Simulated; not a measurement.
# Calculated ¹⁷O NMR of the central transition for SrAs2O6

Cell: a computed structure from the Materials Project (it need not be an observed phase), atoms as given.

Space group P6_3/mcm (No. 193); a = 4.8743, c = 10.9027 Å, γ = 120.00°.

| site | Wyckoff | site symmetry | x | y | z |
| --- | --- | --- | --- | --- | --- |
| Sr | 2a | -62m | 0.0000 | 0.0000 | 0.2500 |
| As | 4d | 3.2 | 0.6667 | 0.3333 | 0.0000 |
| O | 12k | ..m | 0.6167 | 0.6167 | 0.0953 |

One atom of each set is listed.

Level of theory: DFT, r2SCAN, plane waves and PAW, scalar-relativistic, 500 eV cutoff, Γ-centred 5×5×2 k-points, Fermi–Dirac smearing 0.02 eV.

¹⁷O has I = 5/2 and Q = -25.58 mb (Pyykkö 2018); at 21.1 T its Larmor frequency is ν₀ = 121.8 MHz. Only the quadrupole interaction is simulated: positions count from each site's isotropic chemical shift, and J coupling is left out, as are shift anisotropy and dipolar coupling, which fast spinning averages.

**Question.** What does the ¹⁷O spectrum (fast magic-angle spinning) show for each site?

**Answer.** 

```json
{"site": "O", "first shell": "2 As at 1.84 Å, angle 100°; also 1 Sr at 2.52 Å", "C_Q (MHz)": "6.79", "η": "0.94", "P_Q (MHz)": "7.73", "δ_QIS (ppm)": "-24.2", "breadth (kHz)": "6.52"}
```

δ_QIS = −(ν_Q²/30ν₀²)[I(I+1) − 3/4](1 + η²/3) × 10⁶ ppm with ν_Q = 3|C_Q|/[2I(2I−1)]; it falls as 1/B₀² in ppm, and the breadth as 1/B₀ in kHz.

Run time: the run behind this (18 atoms in its input) took 35 s of wall time on one thread of Arm Neoverse V2. Launch command: `dft run input.yaml --threads 1 --pin off --max-ram 2560MiB --backend cpu --events-out ev --progress --plain --runs-dir out`. The host was shared, so the time is rough. The program was a development build.
